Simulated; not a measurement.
The system is TaSe2.

```
CELL_PARAMETERS angstrom
1.73590 1.00222 6.73927
-1.73590 1.00222 6.73927
0.00000 -2.00445 6.73927
ATOMIC_POSITIONS crystal
Ta 0.99994 0.99994 0.99994
Se 0.58417 0.58417 0.58417
Se 0.74889 0.74889 0.74889
```

Measurements of this composition are mostly on another form, of space group No. 194.

Base run:

```yaml
Program: an electronic-structure code
Functional: r2SCAN
Potentials_or_basis: built-in PAW
Cutoff: "500 eV (not typed: the program's choice for these potentials)"
k_mesh: 9 × 9 × 9
Occupations: fermi-dirac, width 0.05 eV
Spin: no spin polarisation
```

Its results: band gap on the k mesh none (metal or under the smearing width); pressure -0.8 GPa; largest force 0.159 eV/Å.

Problem. The run is repeated on the same cell with these changes: functional from r2SCAN to PBE; cutoff from 500 eV (not typed: the program's choice for these potentials) to 420 eV (not typed: the program's choice for these potentials); occupations from fermi-dirac, width 0.05 eV to gaussian, width 0.012 eV. What comes out?

Solution. Band gap on the k mesh none (metal or under the smearing width); pressure 0.7 GPa; largest force 0.120 eV/Å.

Caveats: spin-orbit coupling is left out, which moves the levels of the heavy elements (some runs); the PAW data sets come from PBE, with cores solved anew for the run's functional, which leaves a small shift of forces and pressure (some runs).

Wall-clock times with 3 atoms in the input: PBE single point, 11 s; r2SCAN band structure, 31 s. They ran on one thread of Intel Xeon at 2.3 GHz. Launch command: `dft run input.yaml --threads 1 --pin off --max-ram 3584MiB --backend cpu --events-out ev --progress --plain --runs-dir out`. This isn't a like-for-like benchmark. The hosts were shared with other jobs. The program was a development build.
